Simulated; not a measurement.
# BW2: band structure with revPBE

Crystal: BW2.

```
W B
1.0
    -2.78400    2.78400    2.37200
     2.78400   -2.78400    2.37200
     2.78400    2.78400   -2.37200
W B
4 2
Direct
  0.83080 0.66920 0.50000
  0.33080 0.83080 0.16160
  0.16920 0.33080 0.50000
  0.66920 0.16920 0.83840
  0.75000 0.75000 0.00000
  0.25000 0.25000 0.00000
```

```
Program                             : unnamed code
Task                                : band structure
Functional                          : revPBE
Potentials or basis                 : built-in PAW
Cutoff                              : 420 eV (not typed: the program's choice for these potentials)
k mesh                              : 5 × 5 × 5
Occupations                         : fermi-dirac, width 0.05 eV
Spin                                : no spin polarisation
Path                                : [["G", "X", "M", "G", "Z", "P", "N", "Z1", "M"], ["X", "P"]]
Points for each segment of the path : 14
```

The pressure is 7.7 GPa, the largest force is 0.161 eV/Å and the band gap on the k mesh is none (metal or under the smearing width).

Forces in eV/Å, atoms in the order of the input:
```
W   -0.114  0.114  0.000
W    0.114  0.114  0.000
W    0.114 -0.114  0.000
W   -0.114 -0.114  0.000
B    0.000  0.000  0.000
B    0.000  0.000  0.000
```

Stress tensor (GPa, compression positive):
```
7.17 0.00 0.00
0.00 7.17 0.00
0.00 0.00 8.80
```

Levels at the corners of the path, in eV from the Fermi level:
```tsv
point	band 29	band 30	band 31	band 32	band 33	band 34
Γ	-1.45	-1.06	0.04	0.78	0.78	1.45
X	-1.19	-0.52	-0.51	0.38	0.41	0.76
M	-1.89	-1.86	-1.03	0.07	0.07	0.22
Γ	-1.45	-1.06	0.04	0.78	0.78	1.45
Z	-1.86	-1.29	-0.91	-0.34	-0.34	0.62
P	-2.06	-2.06	0.13	0.13	1.52	1.52
N	-1.71	-1.71	0.32	0.32	1.96	1.96
Z1	-1.86	-1.29	-0.91	-0.34	-0.34	0.62
M	-1.89	-1.86	-1.03	0.07	0.07	0.22
X	-1.19	-0.52	-0.51	0.38	0.41	0.76
P	-2.06	-2.06	0.13	0.13	1.52	1.52
```

Wall time 18 s on 2 threads of Arm Neoverse N1, with other jobs on the host, peak memory 0.44 GiB.

Caveat: spin-orbit coupling is left out, which moves the levels of the heavy elements; the PAW data sets come from PBE, with cores solved anew for the run's functional, which leaves a small shift of forces and pressure.
